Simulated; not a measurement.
**BaC2: course of a relaxation**

Computed with an electronic-structure code, DFT PBE, scalar-relativistic, plane waves, PAW. Settings: 420 eV cutoff, 15×15×10 k-mesh, Gaussian smearing of 0.10 eV, no spin polarisation.

What was changed in CaGe2: Ca → Ba, Ge → C on all its sites, cell and atoms relaxed.

Input:

```yaml
crystal:
  lattice:
    - [3.0355564641, 0.0, 0.0]
    - [-1.5177782321, 2.6288690126, 0.0]
    - [0.0, 0.0, 4.7293012584]
  atoms:
    - { symbol: Ba, position: [0.0, 0.0, 0.0] }
    - { symbol: C, position: [0.6666666667, 0.3333333333, 0.5005474705] }
    - { symbol: C, position: [0.3333333333, 0.6666666667, 0.4994525295] }
basis:
  ecutwfc: 420
kpoints:
  mp_grid: { grid: [15, 15, 10] }
hamiltonian:
  xc: pbe
scf:
  occupations: { method: gaussian, width: 0.1 }
output:
  forces: true
  stress: true
  eigenvalues: true
relax:
  adjacent_minimum: "off"
  f_tol: 0.01
  max_steps: 60
  cell: { stress_tol: 0.1 }
```

F is the free energy. Steps run on the plane waves of an earlier cell, but the last one, and at times one on the way, on a freshly chosen basis, so a repeated geometry can differ a little in energy.

Steps:

```tsv
step	F − F(1) (eV)	largest force component (eV/Å)	V (Å³/atom)	P (GPa)
1	0.0000	0.006	12.580	-2.40
2	-0.0119	0.003	12.509	-1.68
3	-0.0137	0.003	12.251	1.65
4	-0.0149	0.003	12.379	-0.05
5	-0.0140	0.003	12.379	-0.08
6	-0.0141	0.000	12.373	0.00
7	-0.0140	0.000	12.373	0.00
```

Relaxed structure:

```cif
data_structure
_symmetry_space_group_name_H-M 'P 1'
_symmetry_Int_Tables_number 1
_cell_length_a 2.9962
_cell_length_b 2.9962
_cell_length_c 4.7745
_cell_angle_alpha 90.000
_cell_angle_beta 90.000
_cell_angle_gamma 120.000
_cell_volume 37.12
loop_
_atom_site_label
_atom_site_type_symbol
_atom_site_fract_x
_atom_site_fract_y
_atom_site_fract_z
_atom_site_occupancy
Ba1 Ba 0.00000 0.00000 0.00000 1
C1 C 0.66667 0.33333 0.50002 1
C2 C 0.33333 0.66667 0.49998 1
```

Symmetry: P6/mmm, No. 191, hexagonal system. The conventional cell has a = 2.996 Å, b = 2.996 Å, c = 4.774 Å, α = 90.00°, β = 90.00°, γ = 120.00°. Around Ba (site symmetry 6/mmm) lie 12 C at 2.95 Å and 6 Ba at 3.00 Å. Around C (site symmetry -6m2) lie 3 C at 1.73 Å.

The run converged. The run took of the order of 50 core-seconds.